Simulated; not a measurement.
Set up this calculation, as the native input.

* Task: elastic constants
* Functional: LDA
* Potentials or basis: built-in PAW
* Cutoff: 420 eV (not typed: the program's choice for these potentials)
* k mesh: 7 × 7 × 7
* Occupations: fixed
* Spin: no spin polarisation
* Atoms under strain: relaxed

The system is Li2O.

```
O Li
1.0
     0.00000    2.32685    2.32685
     2.32685    0.00000    2.32685
     2.32685    2.32685    0.00000
O Li
1 2
Direct
  0.00000 0.00000 0.00000
  0.25000 0.25000 0.25000
  0.75000 0.75000 0.75000
```

The cell comes from a database or a generator and needn't be the stable form of this composition.

One way to write it, as run:

input.yaml

```yaml
crystal:
  lattice:
    - [0.0, 2.3268543819, 2.3268543819]
    - [2.3268543819, 0.0, 2.3268543819]
    - [2.3268543819, 2.3268543819, 0.0]
  atoms:
    - { symbol: O, position: [0.0, 0.0, 0.0] }
    - { symbol: Li, position: [0.25, 0.25, 0.25] }
    - { symbol: Li, position: [0.75, 0.75, 0.75] }
hamiltonian:
  xc: lda
  pseudopotentials: { kind: paw }
kpoints:
  mp_grid: { grid: [7, 7, 7] }
scf:
  occupations: { method: fixed }
output:
  forces: true
  stress: true
elastic:
  mode: relaxed_ion
  stencil: two_point
```

Potentials or basis: built-in PAW.

Launch:

```sh
$ dft run input.yaml --threads 2 --pin off --max-ram 5632MiB --backend cpu --events-out ev --progress --plain --runs-dir out
```

It gave:

```json
{
  "Pressure": "-8.0 GPa",
  "Band gap on the k mesh": "4.93 eV, indirect (least direct gap 5.08 eV)",
  "Elastic constants C11, C12, C44": "184, -1, 46 GPa",
  "Voigt bulk modulus": "61 GPa"
}
```

Caveat: the cell is more than 3 GPa from zero pressure, which shifts response properties; odd divisions of the mesh miss points on the zone boundary, where band edges often lie, so the gap on the mesh can be too wide; the pressure holds a Pulay correction of +0.7 GPa for the finite cutoff; the PAW data sets come from PBE, with cores solved anew for the run's functional, which leaves a small shift of forces and pressure.

Wall time 2.6 s on 2 threads of Intel(R) Xeon(R) Platinum 8488C (Sapphire Rapids), on a shared host, peak memory 0.33 GiB.
